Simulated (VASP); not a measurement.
A run of VASP 6.6.1:

INCAR

```
PREC = Accurate
ENCUT = 600
EDIFF = 1E-6
ISMEAR = -1
SIGMA = 0.05
LREAL = F
LASPH = T
NELM = 100
ALGO = Normal
ISIF = 3
LWAVE = F
LCHARG = F
GGA = RE
IVDW = 13
IBRION = 2
NSW = 60
EDIFFG = -0.005
```

KPOINTS

```
regular mesh
0
Gamma
  8 8 8
```

The input POSCAR:

```
YSb
1.0
    0.0000000000      3.0950000000      3.0950000000
    3.0950000000      0.0000000000      3.0950000000
    3.0950000000      3.0950000000      0.0000000000
Sb Y
1 1
Direct
    0.0000000000      0.0000000000      0.0000000000
    0.5000000000      0.5000000000      0.5000000000
```

Potentials or basis: VASP PAW PBE potentials, release 64 (Sb, Y_sv).

The run is started by

```console
$ cat potpaw_PBE.64/Sb/POTCAR potpaw_PBE.64/Y_sv/POTCAR > POTCAR
$ mpirun -np 1 vasp_std > vasp.out
```

Hardware: 1 thread of Intel(R) Xeon(R) Platinum 8488C (Sapphire Rapids), on a shared host.

Task: Estimate the wall time of this run.

Result: Run time: 100 s on 1 thread of Intel(R) Xeon(R) Platinum 8488C (Sapphire Rapids), on a shared host, peak memory 0.24 GiB. Counts: scf iterations 30, k points 29, ion steps 3.
